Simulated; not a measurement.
**ThTe: elastic constants from stress and strain**

```xyz
2
Lattice="3.8270 0.0000 0.0000 0.0000 3.8270 0.0000 0.0000 0.0000 3.8270" Properties=species:S:1:pos:R:3 pbc="T T T"
Th    0.0000    0.0000    0.0000
Te    1.9135    1.9135    1.9135
```

Atoms are numbered in the order listed.

The cell is COD entry 9008792, as deposited and not checked against the literature; nothing was relaxed.

Spin–orbit coupling is left out, though it moves levels of the heavy atoms by tenths of an eV or more.

All numbers below come from DFT, PBE, all-electron LAPW, scalar-relativistic.

Settings: a Γ-centred 9×9×9 k mesh, Fermi–Dirac smearing of 0.05 eV, basis error target 0.5 meV/atom, no spin polarisation.

The unstrained cell is at 1.89 GPa. Large strains and very small stresses are left out. Each strain is applied once, with fractional coordinates held (clamped ions), and σ below is the change of stress, positive in tension. One finite strain gives stress–strain coefficients at this pressure with an error of the order of the strain times third-order constants, a few per cent for each per cent of strain. In a metal the k mesh adds noise of tens of per cent to soft shears.

(1) Estimate the stiffness probed by this change, and the stress that it gives: x and y strained by +1 %, z held.

(2) What do those two numbers (x and y strained by +1 %, z held) give for C11, and is the cell stable to tetragonal shear?

## Answers

(1) σxx = 2.15 GPa, σzz = 0.98 GPa and εxx = εyy = 0.0100, so C12 = σzz/(2εxx) = 49 GPa and C11 + C12 = σxx/εxx = 215 GPa.

(2) C11 = 215 − 49 = 166 GPa and C11 − C12 = 117 GPa: positive, so stable to it.

Timing: of two timed runs behind this (inputs of 2 atoms), the shorter took 10 s of wall time and the longer 23 s, on one thread (processor not recorded). The program was a development build.
